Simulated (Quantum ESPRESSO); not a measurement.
Crystal: LaN.

```
CELL_PARAMETERS angstrom
4.45848 0.00000 0.00000
0.00000 4.45848 0.00000
0.00000 0.00000 3.75611
ATOMIC_POSITIONS crystal
La 0.00000 0.50000 0.73851
La 0.50000 0.00000 0.26149
N 0.00000 0.00000 0.00000
N 0.50000 0.50000 0.00000
```

The cell comes from a database or a generator and needn't be the stable form of this composition.

| Item | Value |
| --- | --- |
| Program | Quantum ESPRESSO 7.5 |
| Task | phonons |
| Functional | PW91 |
| Potentials or basis | GBRV 1.5 PBE |
| Cutoff | 612 eV |
| Density cutoff | 4898 eV |
| k mesh | 4 × 4 × 6, shifted |
| Occupations | fermi-dirac, width 0.05 eV |
| Spin | no spin polarisation |
| Mixing beta | 0.5 |
| Most SCF iterations | 120 |
| SCF threshold | 8e-10 Ry |

The cell and the atoms were relaxed first, to 18.80 Å³/atom (a = 4.464 Å, b = 4.464 Å, c = 3.773 Å, α = 90.00°, β = 90.00°, γ = 90.00°), and the response was taken there.

```xyz
4
Lattice="4.4645 0.0000 0.0000 0.0000 4.4645 0.0000 0.0000 0.0000 3.7731" Properties=species:S:1:pos:R:3 pbc="T T T"
La    0.0000    2.2322    2.7956
La    2.2322    0.0000    0.9775
N     0.0000    0.0000    0.0000
N     2.2322    2.2322    0.0000
```

The first run showed a gap, so the response started from a second, tighter run with fixed occupations.

Problem. Where do the zone-centre optical modes lie?

Solution. Eg at 151 cm⁻¹ (Raman); A1g at 154 cm⁻¹ (Raman); B1g at 188 cm⁻¹ (Raman); Eu at 262 cm⁻¹ (IR); A2u at 339 cm⁻¹ (IR); Eg at 410 cm⁻¹ (Raman). Polar modes are given without the macroscopic field (transverse values).

Optical modes at Γ, degenerate ones joined, polar ones without the macroscopic field:
| cm⁻¹ | components | symmetry | active in | IR intensity, summed ((D/Å)²/amu) |
| --- | --- | --- | --- | --- |
| 151 | 2 | Eg | Raman | 0.00 |
| 154 | 1 | A1g | Raman | 0.00 |
| 188 | 1 | B1g | Raman | 0.00 |
| 262 | 2 | Eu | IR | 167.78 |
| 339 | 1 | A2u | IR | 23.40 |
| 410 | 2 | Eg | Raman | 0.00 |

Caveat: the potentials were made for another functional, which shifts forces and pressure.

The PW91 phonon run behind this took 4.3 min of wall time on 4 MPI ranks of Intel Xeon 6975P-C (Granite Rapids). The host was shared, so the time is rough.
